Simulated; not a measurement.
**InTe under changes of volume**

One of the cells (29.218 Å³/atom); the others are scaled copies at fixed shape and fractional positions:

```
CELL_PARAMETERS angstrom
0.00000 3.08000 3.08000
3.08000 0.00000 3.08000
3.08000 3.08000 0.00000
ATOMIC_POSITIONS crystal
Te 0.50000 0.50000 0.50000
In 0.00000 0.00000 0.00000
```

| Quantity | Value |
| --- | --- |
| Program | unnamed code |
| Functional | PBEsol |
| Potentials or basis | all-electron LAPW, scalar-relativistic |
| Cutoff | 215 eV (chosen from the basis error) |
| Basis error allowed | 0.0005 eV/atom |
| k mesh | 8 × 8 × 8 |
| Occupations | fermi-dirac, width 0.05 eV |
| Spin | no spin polarisation |

```csv
volume (Å³/atom),energy over the lowest point (meV/atom),pressure (GPa)
27.465,19.63,3.7
28.049,8.71,2.4
28.634,?,?
29.218,0.00,0.2
29.802,1.16,-0.8
30.387,5.45,-1.6
30.971,12.56,-2.3
```

What does the run at 28.634 Å³/atom give?

Energy over the lowest point 2.36 meV/atom; pressure 1.2 GPa.

Worked out: A Birch-Murnaghan fit of order 3 (a polynomial in V^(-2/3)) to the other rows has its minimum at 29.30 Å³/atom with B0 = V·E''(V) = 48 GPa and B' = 5.2. It gives 2.35 meV/atom at 28.634 Å³/atom, against the run's 2.36, and -dE/dV = 1.2 GPa, against 1.2.

Energies are extrapolated to zero smearing.

Timing: 7 timed runs behind this (PBEsol single point; inputs of 2 atoms) took 7.8 to 7.9 s of wall time each (median 7.8 s), on one thread of Arm Neoverse V2. Launch command: `dft run input.yaml --threads 1 --pin off --max-ram 3072MiB --backend cpu --events-out ev --progress --plain --runs-dir out`. The hosts were shared with other jobs. The program was a development build.
